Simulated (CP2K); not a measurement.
**ZrTiN2 under changes of volume**

One of the cells (10.980 Å³/atom); the others are scaled copies at fixed shape and fractional positions:

```xyz
4
Lattice="5.4312 0.0000 0.0000 4.5190 3.0128 0.0000 4.5190 1.3683 2.6841" Properties=species:S:1:pos:R:3 pbc="T T T"
Zr    7.2347    2.1905    1.3421
Ti    0.0000    0.0000    0.0000
N     3.7089    1.1230    0.6880
N    10.7605    3.2581    1.9961
```

The cell comes from a database or a generator and needn't be the stable form of this composition.

```yaml
Program: CP2K 2026.2
Functional: PBEsol
Potentials_or_basis: POTENTIAL_UZH Zr GTH-PBE-q12, Ti GTH-PBE-q12, N GTH-PBE-q5; TZVP-MOLOPT-PBE-GTH basis
Density_cutoff: 6123 eV
k_mesh: 10 × 10 × 10
Occupations: fermi-dirac, width 0.05 eV
Spin: no spin polarisation
```

```csv
volume (Å³/atom),energy over the lowest point (meV/atom),pressure (GPa),largest force (eV/Å)
10.321,8.95,9.6,0.020
10.541,0.31,3.2,0.042
10.760,0.00,-2.6,0.099
10.980,7.17,-7.7,0.151
11.200,?,?,?
11.419,40.93,-16.5,0.244
11.639,66.21,-20.2,0.284
```

What does the run at 11.200 Å³/atom give?

Energy over the lowest point 21.04 meV/atom; pressure -12.4 GPa; largest force 0.199 eV/Å.

Worked out: A Birch-Murnaghan fit of order 3 (a polynomial in V^(-2/3)) to the other rows has its minimum at 10.66 Å³/atom with B0 = V·E''(V) = 278 GPa and B' = 4.3 at fixed shape and positions, which overstates the stiffness. It gives 21.09 meV/atom at 11.200 Å³/atom, against the run's 21.04, and -dE/dV = -12.4 GPa, against -12.4.

Energies are extrapolated to zero smearing.

Caveats: the potentials were made for another functional, which shifts forces and pressure; the basis of atomic orbitals isn't converged, which shifts pressures, moduli and gaps.

Timing: 7 timed runs behind this (PBEsol single point; inputs of 4 atoms) took 5.6 to 8.8 min of wall time each (median 8.1 min), on 3 MPI ranks of Arm Neoverse N1. Launch command: `OMP_NUM_THREADS=1 mpirun -n 3 cp2k.psmp -i zrtin2_eos.inp -o zrtin2_eos.out`. The hosts were shared with other jobs.
